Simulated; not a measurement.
BW: the effect of functional

BW:

```
W B
1.0
     1.55954   -4.18380    0.00000
     1.55954    4.18380    0.00000
     0.00000    0.00000    3.05330
W B
2 2
Cartesian
  1.5595 2.9737 0.7633
  1.5595 -2.9737 2.2900
  1.5595 0.5106 0.7633
  1.5595 -0.5106 2.2900
```

The cell comes from a database or a generator and needn't be the stable form of this composition.

The cell isn't the ideal one: volume scaled by 0.96.

Alike in all runs:

```yaml
Program: an electronic-structure code
Task: single point
Potentials_or_basis: all-electron LAPW, scalar-relativistic
Basis_error_allowed: 0.002 eV/atom
k_mesh: 9 × 9 × 9
Occupations: fermi-dirac, width 0.05 eV
Spin: no spin polarisation
```

```csv
functional,cutoff,pressure (GPa),largest force (eV/Å)
LDA,260 eV (chosen from the basis error),4.8,0.10
PBEsol,259 eV (chosen from the basis error),11.4,0.14
r2SCAN,259 eV (chosen from the basis error),?,?
```

Q: What does the run with functional r2SCAN give?

A: Pressure 14.6 GPa; largest force 0.12 eV/Å.

Wall times with 4 atoms in the input: LDA single point, 39 s; PBEsol single point, 52 s; r2SCAN single point, 64 s. They ran on 2 threads of AMD EPYC 7R43 (Zen 3). This isn't a like-for-like benchmark. The hosts were shared with other jobs. The program was a development build.
